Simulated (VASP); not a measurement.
# GaSb: thermal conductivity by swapped velocities (Müller-Plathe)

GaSb, F-43m (no. 216), 320 atoms in the cell. PBE, reverse non-equilibrium molecular dynamics; PAW potentials Sb, Ga (PBE set).

Ensemble: NVE with velocity swaps; Target temperature (K): 500; Forces from: machine-learned force field; Force field trained on: 32 atoms, 2x2x2 mesh.

## Input

INCAR.step1:
```
SYSTEM = GaSb
IBRION   = 0              ! ionic algorithm
ISIF     = 2              ! what is computed and relaxed
ISYM     = 0            
LANGEVIN_GAMMA= 10 10        
MDALGO   = 3            
ML_LMLFF = .TRUE.       
ML_MODE  = run          
ML_OUTBLOCK= 10           
NSW      = 4000           ! ionic steps
POTIM    = 3.0            ! step
RANDOM_SEED= 138099 0 0   
TEBEG    = 500          
TEEND    = 500           
```

INCAR.step2, as INCAR.step1 but for:
```
- LANGEVIN_GAMMA = 10 10
- MDALGO = 3
- ML_OUTBLOCK = 10
- NSW = 4000
+ ANDERSEN_PROB = 0.0
+ FMP_ACTIVE = .TRUE. .TRUE.
+ FMP_DIRECTION = 3
+ FMP_PERIOD = 200
+ FMP_SNUMBER = 12
+ FMP_SWAPNUM = 1
+ MDALGO = 1
+ ML_OUTBLOCK = 200
+ NSW = 120000
```

KPOINTS:
```
k-points
0
Gamma
  1 1 1
```

POSCAR.step1:
```
GaSb
1.0
   12.2360000000      0.0000000000      0.0000000000
    0.0000000000     12.2360000000      0.0000000000
    0.0000000000      0.0000000000     61.1800000000
Sb Ga
160 160
Direct
    0.1250000000      0.1250000000      0.0250000000
    0.1250000000      0.1250000000      0.1250000000
    0.1250000000      0.1250000000      0.2250000000
    0.1250000000      0.1250000000      0.3250000000
    0.1250000000      0.1250000000      0.4250000000
    0.1250000000      0.1250000000      0.5250000000
    0.1250000000      0.1250000000      0.6250000000
    0.1250000000      0.1250000000      0.7250000000
    0.1250000000      0.1250000000      0.8250000000
    0.1250000000      0.1250000000      0.9250000000
    0.1250000000      0.6250000000      0.0250000000
    0.1250000000      0.6250000000      0.1250000000
    0.1250000000      0.6250000000      0.2250000000
    0.1250000000      0.6250000000      0.3250000000
    0.1250000000      0.6250000000      0.4250000000
    0.1250000000      0.6250000000      0.5250000000
    0.1250000000      0.6250000000      0.6250000000
    0.1250000000      0.6250000000      0.7250000000
    0.1250000000      0.6250000000      0.8250000000
    0.1250000000      0.6250000000      0.9250000000
    0.6250000000      0.1250000000      0.0250000000
    0.6250000000      0.1250000000      0.1250000000
    0.6250000000      0.1250000000      0.2250000000
    0.6250000000      0.1250000000      0.3250000000
    0.6250000000      0.1250000000      0.4250000000
    0.6250000000      0.1250000000      0.5250000000
    0.6250000000      0.1250000000      0.6250000000
    0.6250000000      0.1250000000      0.7250000000
    0.6250000000      0.1250000000      0.8250000000
    0.6250000000      0.1250000000      0.9250000000
    0.6250000000      0.6250000000      0.0250000000
    0.6250000000      0.6250000000      0.1250000000
    0.6250000000      0.6250000000      0.2250000000
    0.6250000000      0.6250000000      0.3250000000
    0.6250000000      0.6250000000      0.4250000000
    0.6250000000      0.6250000000      0.5250000000
    0.6250000000      0.6250000000      0.6250000000
    0.6250000000      0.6250000000      0.7250000000
    0.6250000000      0.6250000000      0.8250000000
    0.6250000000      0.6250000000      0.9250000000
    0.1250000000      0.3750000000      0.0750000000
    0.1250000000      0.3750000000      0.1750000000
    0.1250000000      0.3750000000      0.2750000000
    0.1250000000      0.3750000000      0.3750000000
    0.1250000000      0.3750000000      0.4750000000
    0.1250000000      0.3750000000      0.5750000000
    0.1250000000      0.3750000000      0.6750000000
    0.1250000000      0.3750000000      0.7750000000
    0.1250000000      0.3750000000      0.8750000000
    0.1250000000      0.3750000000      0.9750000000
    0.1250000000      0.8750000000      0.0750000000
    0.1250000000      0.8750000000      0.1750000000
    0.1250000000      0.8750000000      0.2750000000
    0.1250000000      0.8750000000      0.3750000000
    0.1250000000      0.8750000000      0.4750000000
    0.1250000000      0.8750000000      0.5750000000
    0.1250000000      0.8750000000      0.6750000000
    0.1250000000      0.8750000000      0.7750000000
    0.1250000000      0.8750000000      0.8750000000
    0.1250000000      0.8750000000      0.9750000000
    0.6250000000      0.3750000000      0.0750000000
    0.6250000000      0.3750000000      0.1750000000
    0.6250000000      0.3750000000      0.2750000000
    0.6250000000      0.3750000000      0.3750000000
    0.6250000000      0.3750000000      0.4750000000
    0.6250000000      0.3750000000      0.5750000000
    0.6250000000      0.3750000000      0.6750000000
    0.6250000000      0.3750000000      0.7750000000
    0.6250000000      0.3750000000      0.8750000000
[... 199 lines left out ...]
    0.7500000000      0.0000000000      0.8500000000
    0.7500000000      0.0000000000      0.9500000000
    0.7500000000      0.5000000000      0.0500000000
    0.7500000000      0.5000000000      0.1500000000
    0.7500000000      0.5000000000      0.2500000000
    0.7500000000      0.5000000000      0.3500000000
    0.7500000000      0.5000000000      0.4500000000
    0.7500000000      0.5000000000      0.5500000000
    0.7500000000      0.5000000000      0.6500000000
    0.7500000000      0.5000000000      0.7500000000
    0.7500000000      0.5000000000      0.8500000000
    0.7500000000      0.5000000000      0.9500000000
    0.2500000000      0.2500000000      0.0000000000
    0.2500000000      0.2500000000      0.1000000000
    0.2500000000      0.2500000000      0.2000000000
    0.2500000000      0.2500000000      0.3000000000
    0.2500000000      0.2500000000      0.4000000000
    0.2500000000      0.2500000000      0.5000000000
    0.2500000000      0.2500000000      0.6000000000
    0.2500000000      0.2500000000      0.7000000000
    0.2500000000      0.2500000000      0.8000000000
    0.2500000000      0.2500000000      0.9000000000
    0.2500000000      0.7500000000      0.0000000000
    0.2500000000      0.7500000000      0.1000000000
    0.2500000000      0.7500000000      0.2000000000
    0.2500000000      0.7500000000      0.3000000000
    0.2500000000      0.7500000000      0.4000000000
    0.2500000000      0.7500000000      0.5000000000
    0.2500000000      0.7500000000      0.6000000000
    0.2500000000      0.7500000000      0.7000000000
    0.2500000000      0.7500000000      0.8000000000
    0.2500000000      0.7500000000      0.9000000000
    0.7500000000      0.2500000000      0.0000000000
    0.7500000000      0.2500000000      0.1000000000
    0.7500000000      0.2500000000      0.2000000000
    0.7500000000      0.2500000000      0.3000000000
    0.7500000000      0.2500000000      0.4000000000
    0.7500000000      0.2500000000      0.5000000000
    0.7500000000      0.2500000000      0.6000000000
    0.7500000000      0.2500000000      0.7000000000
    0.7500000000      0.2500000000      0.8000000000
    0.7500000000      0.2500000000      0.9000000000
    0.7500000000      0.7500000000      0.0000000000
    0.7500000000      0.7500000000      0.1000000000
    0.7500000000      0.7500000000      0.2000000000
    0.7500000000      0.7500000000      0.3000000000
    0.7500000000      0.7500000000      0.4000000000
    0.7500000000      0.7500000000      0.5000000000
    0.7500000000      0.7500000000      0.6000000000
    0.7500000000      0.7500000000      0.7000000000
    0.7500000000      0.7500000000      0.8000000000
    0.7500000000      0.7500000000      0.9000000000
```

Commands (each step's output is kept before the next begins):
```
cat potpaw_PBE.64/Sb/POTCAR potpaw_PBE.64/Ga/POTCAR > POTCAR
cp ../ML_FF ML_FF
cp INCAR.step1 INCAR
cp POSCAR.step1 POSCAR
mpirun -np 8 vasp_std > vasp.out
cp CONTCAR POSCAR
cp ../ML_FF ML_FF
cp INCAR.step2 INCAR
mpirun -np 8 vasp_std > vasp.out
```

## Result

- Thermal conductivity (W/(m K)): 0.49
- Temperature gradient (K/Å): 3.33
- Heat flux (W/m²): 1.64e10
- Energy moved per swap (eV): 0.184
- Length of the cell (Å): 61.2
- Mean temperature (K): 509

Temperature along the cell:

| Slab | Temperature (K) | Atoms |
|---|---|---|
| 1 | 448 | 30.1 |
| 2 | 472 | 24.0 |
| 3 | 505 | 25.9 |
| 4 | 522 | 30.0 |
| 5 | 521 | 24.0 |
| 6 | 551 | 26.0 |
| 7 | 561 | 30.0 |
| 8 | 540 | 24.0 |
| 9 | 514 | 25.7 |
| 10 | 493 | 30.3 |
| 11 | 490 | 24.0 |
| 12 | 470 | 25.9 |

REPORT:
```
MDALGO =   1
         ANDERSEN_PROB =  0.00000000
           FMP_SNUMBER =   12
         FMP_DIRECTION =  3
            FMP_PERIOD =     200
           FMP_SWAPNUM =     1
            FMP_ACTIVE =  T T
               SCALING =       0
                 CNEXP =     9.000   14.000
           RANDOM_SEED =            138099                0                0

   original number of atomic DOF:        957
   number of independent constraints:      0
   number of active DOF:                 957

========================================
         MD step No.     200
========================================

  >Mueller_Plathe_Method
   tat>        1       1   255.182
   tat>        2       2   291.179
   tat>        3       3   100.560
   tat>        4       4   422.903
   tat>        5       6   980.993
   tat>        6       7    23.338
   tat>        7       8   198.193
   tat>        8       9   118.800
   tat>        9      10  1163.604
   tat>       10      12  1221.878
   tat>       11       1   159.075
   tat>       12       2   596.495
   tat>       13       3   536.202
   tat>       14       4   368.170
   tat>       15       6   395.215
   tat>       16       7   788.448
[... left out ...]
   tat>       44       5   320.163
   tat>       45       6   765.863
   tat>       46       7   369.838
   tat>       47       9  1357.523
   tat>       48      10   280.630
   tat>       49      11   468.518
   tat>       50      12   220.650
   tat>       51       1  1031.775
   tat>       52       3    10.383
   tat>       53       4   365.174
   tat>       54       5  2124.288
   tat>       55       6   280.850
   tat>       56       7  1313.996
   tat>       57       9   149.581
   tat>       58      10   280.609
   tat>       59      11   630.971
   tat>       60      12   108.395
   tat>       61       1   310.910
   tat>       62       3   579.993
   tat>       63       4   408.521
   tat>       64       5  1295.969
   tat>       65       6    48.336
   tat>       66       7   163.086
   tat>       67       9   120.146
   tat>       68
```

REPORT.step1:
```
MDALGO =   3
        LANGEVIN_GAMMA =    10.000   10.000
               SCALING =       0
                 CNEXP =     9.000   14.000
           RANDOM_SEED =            138099                0                0

   original number of atomic DOF:        960
   number of independent constraints:      0
   number of active DOF:                 960

  Atomic velocities initialized by STEP_tb

========================================
         MD step No.      10
========================================

  >Energies
                    E_tot             E_pot             E_kin               EPS                ES
   e_b>   -0.11605229E+04   -0.11733836E+04    0.12860669E+02    0.00000000E+00    0.00000000E+00

  >Temperature
               T_sim     T_inst
   tmprt>    500.000    310.919

           RANDOM_SEED =            138099            21120                0

[... steps left out ...]

========================================
         MD step No.    4000
========================================

  >Energies
                    E_tot             E_pot             E_kin               EPS                ES
   e_b>   -0.11390084E+04   -0.11596722E+04    0.20663727E+02    0.00000000E+00    0.00000000E+00

  >Temperature
               T_sim     T_inst
   tmprt>    500.000    499.565

           RANDOM_SEED =            138099           681920                7
```

OSZICAR:
```
200 T=   525. E= -.11388073E+04 F= -.11604450E+04 E0= -.11604450E+04  EK= 0.21638E+02 SP= 0.00E+00 SK= 0.00E+00
    400 T=   475. E= -.11388013E+04 F= -.11583762E+04 E0= -.11583762E+04  EK= 0.19575E+02 SP= 0.00E+00 SK= 0.00E+00
    600 T=   506. E= -.11388085E+04 F= -.11596729E+04 E0= -.11596729E+04  EK= 0.20864E+02 SP= 0.00E+00 SK= 0.00E+00
    800 T=   516. E= -.11388074E+04 F= -.11600885E+04 E0= -.11600885E+04  EK= 0.21281E+02 SP= 0.00E+00 SK= 0.00E+00
   1000 T=   509. E= -.11388075E+04 F= -.11598108E+04 E0= -.11598108E+04  EK= 0.21003E+02 SP= 0.00E+00 SK= 0.00E+00
   1200 T=   511. E= -.11388083E+04 F= -.11598662E+04 E0= -.11598662E+04  EK= 0.21058E+02 SP= 0.00E+00 SK= 0.00E+00
   1400 T=   528. E= -.11388124E+04 F= -.11605651E+04 E0= -.11605651E+04  EK= 0.21753E+02 SP= 0.00E+00 SK= 0.00E+00
   1600 T=   524. E= -.11388072E+04 F= -.11604303E+04 E0= -.11604303E+04  EK= 0.21623E+02 SP= 0.00E+00 SK= 0.00E+00
   1800 T=   542. E= -.11388104E+04 F= -.11611753E+04 E0= -.11611753E+04  EK= 0.22365E+02 SP= 0.00E+00 SK= 0.00E+00
   2000 T=   503. E= -.11388033E+04 F= -.11595457E+04 E0= -.11595457E+04  EK= 0.20742E+02 SP= 0.00E+00 SK= 0.00E+00
[... left out ...]
 101600 T=   488. E= -.11387981E+04 F= -.11589201E+04 E0= -.11589201E+04  EK= 0.20122E+02 SP= 0.00E+00 SK= 0.00E+00
 104600 T=   494. E= -.11388006E+04 F= -.11591615E+04 E0= -.11591615E+04  EK= 0.20361E+02 SP= 0.00E+00 SK= 0.00E+00
 107800 T=   504. E= -.11387942E+04 F= -.11595631E+04 E0= -.11595631E+04  EK= 0.20769E+02 SP= 0.00E+00 SK= 0.00E+00
 110800 T=   504. E= -.11387909E+04 F= -.11595558E+04 E0= -.11595558E+04  EK= 0.20765E+02 SP= 0.00E+00 SK= 0.00E+00
 113800 T=   491. E= -.11387993E+04 F= -.11590541E+04 E0= -.11590541E+04  EK= 0.20255E+02 SP= 0.00E+00 SK= 0.00E+00
 117000 T=   537. E= -.11388039E+04 F= -.11609473E+04 E0= -.11609473E+04  EK= 0.22143E+02 SP= 0.00E+00 SK= 0.00E+00
 120000 T=   534. E= -.11387976E+04 F= -.11608170E+04 E0= -.11608170E+04  EK= 0.22019E+02 SP= 0.00E+00 SK= 0.00E+00
```

OSZICAR.step1:
```
10 T=   311. E= -.11605229E+04 F= -.11733836E+04 E0= -.11733836E+04  EK= 0.12861E+02 SP= 0.00E+00 SK= 0.00E+00
     20 T=   297. E= -.11568020E+04 F= -.11691051E+04 E0= -.11691051E+04  EK= 0.12303E+02 SP= 0.00E+00 SK= 0.00E+00
     30 T=   390. E= -.11528487E+04 F= -.11689675E+04 E0= -.11689675E+04  EK= 0.16119E+02 SP= 0.00E+00 SK= 0.00E+00
     40 T=   334. E= -.11514604E+04 F= -.11652619E+04 E0= -.11652619E+04  EK= 0.13802E+02 SP= 0.00E+00 SK= 0.00E+00
     50 T=   431. E= -.11471801E+04 F= -.11649921E+04 E0= -.11649921E+04  EK= 0.17812E+02 SP= 0.00E+00 SK= 0.00E+00
     60 T=   420. E= -.11452279E+04 F= -.11625809E+04 E0= -.11625809E+04  EK= 0.17353E+02 SP= 0.00E+00 SK= 0.00E+00
     70 T=   451. E= -.11419974E+04 F= -.11606613E+04 E0= -.11606613E+04  EK= 0.18664E+02 SP= 0.00E+00 SK= 0.00E+00
     80 T=   466. E= -.11421969E+04 F= -.11614573E+04 E0= -.11614573E+04  EK= 0.19260E+02 SP= 0.00E+00 SK= 0.00E+00
     90 T=   476. E= -.11412222E+04 F= -.11608952E+04 E0= -.11608952E+04  EK= 0.19673E+02 SP= 0.00E+00 SK= 0.00E+00
    100 T=   486. E= -.11404010E+04 F= -.11604834E+04 E0= -.11604834E+04  EK= 0.20082E+02 SP= 0.00E+00 SK= 0.00E+00
[... left out ...]
   3390 T=   491. E= -.11382686E+04 F= -.11585810E+04 E0= -.11585810E+04  EK= 0.20312E+02 SP= 0.00E+00 SK= 0.00E+00
   3490 T=   496. E= -.11393078E+04 F= -.11598133E+04 E0= -.11598133E+04  EK= 0.20505E+02 SP= 0.00E+00 SK= 0.00E+00
   3590 T=   526. E= -.11392226E+04 F= -.11609756E+04 E0= -.11609756E+04  EK= 0.21753E+02 SP= 0.00E+00 SK= 0.00E+00
   3690 T=   518. E= -.11368899E+04 F= -.11582958E+04 E0= -.11582958E+04  EK= 0.21406E+02 SP= 0.00E+00 SK= 0.00E+00
   3800 T=   487. E= -.11396426E+04 F= -.11598018E+04 E0= -.11598018E+04  EK= 0.20159E+02 SP= 0.00E+00 SK= 0.00E+00
   3900 T=   526. E= -.11366445E+04 F= -.11583929E+04 E0= -.11583929E+04  EK= 0.21748E+02 SP= 0.00E+00 SK= 0.00E+00
   4000 T=   500. E= -.11390084E+04 F= -.11596722E+04 E0= -.11596722E+04  EK= 0.20664E+02 SP= 0.00E+00 SK= 0.00E+00
```

Limits: the forces come from a machine-learned force field (ML_FF) trained on 32 atoms, 2x2x2 mesh in a run that isn't shown, not from a calculation at each step; phonons with free paths longer than the cell are missing, so the conductivity lies far below the bulk's, by a factor of ten to a hundred and more in good conductors, and single runs scatter by up to a third; cells of several lengths, 1/conductivity against 1/length, lead to the bulk value.

VASP 6.6.1 took 546 s on 8 cores (Intel Xeon Platinum 8559C (Emerald Rapids)), a shared host.
